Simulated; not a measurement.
**Random displacements in SnS**

Theory: DFT PBE+D3(BJ), scalar-relativistic, plane waves, PAW. Cutoff 420 eV, Γ-centred 6×6×6 k-points, Gaussian smearing of 0.02 eV. No spin polarisation. Energies are free energies at this smearing, counted from the undisturbed cell; pressure is positive in compression.

Zero of the scan (as given, not relaxed at this level; this rock-salt form isn't the usual structure):

```
Sn S
1.0
     5.80000    0.00000    0.00000
     0.00000   -5.80000    0.00000
     0.00000    0.00000   -5.80000
Sn S
4 4
Direct
  0.50000 0.00000 0.00000
  0.00000 0.50000 0.00000
  0.00000 0.00000 0.50000
  0.50000 0.50000 0.50000
  0.00000 0.50000 0.50000
  0.50000 0.00000 0.50000
  0.50000 0.50000 0.00000
  0.00000 0.00000 0.00000
```

The atoms are displaced (Å, in the unstrained cell):

| atom | ux | uy | uz |
| --- | --- | --- | --- |
| Sn1 | -0.095 | -0.161 | 0.065 |
| Sn2 | -0.106 | -0.134 | 0.134 |
| Sn3 | -0.114 | 0.020 | -0.025 |
| Sn4 | 0.154 | 0.194 | 0.013 |
| S5 | 0.232 | 0.540 | 0.274 |
| S6 | 0.102 | -0.122 | -0.732 |
| S7 | 0.073 | 0.104 | 0.110 |
| S8 | -0.246 | -0.441 | 0.161 |

Strain (Voigt, engineering shear): (-0.0013, -0.0057, 0.0032, -0.0111, -0.0123, -0.0124).

What are the energy change, the stress and the forces?

ΔE = 244.5 meV/atom; stress (xx, yy, zz, yz, xz, xy; compression positive) (0.87, 6.33, 12.00, 0.77, -0.06, 0.94) GPa; gap on the mesh 0.21 eV.
```tsv
atom	Fx (eV/Å)	Fy	Fz
Sn1	-0.68	0.28	-7.13
Sn2	0.23	0.12	-0.14
Sn3	0.30	1.26	-0.18
Sn4	-0.26	-0.38	-0.05
S5	-0.13	-1.45	-0.07
S6	-0.03	0.75	7.40
S7	-0.21	-0.90	0.07
S8	0.78	0.32	0.10
```

Cost: 1 run of about 1.9 core-minutes, on Intel Xeon Processor @ 2.70GHz (shared hosts).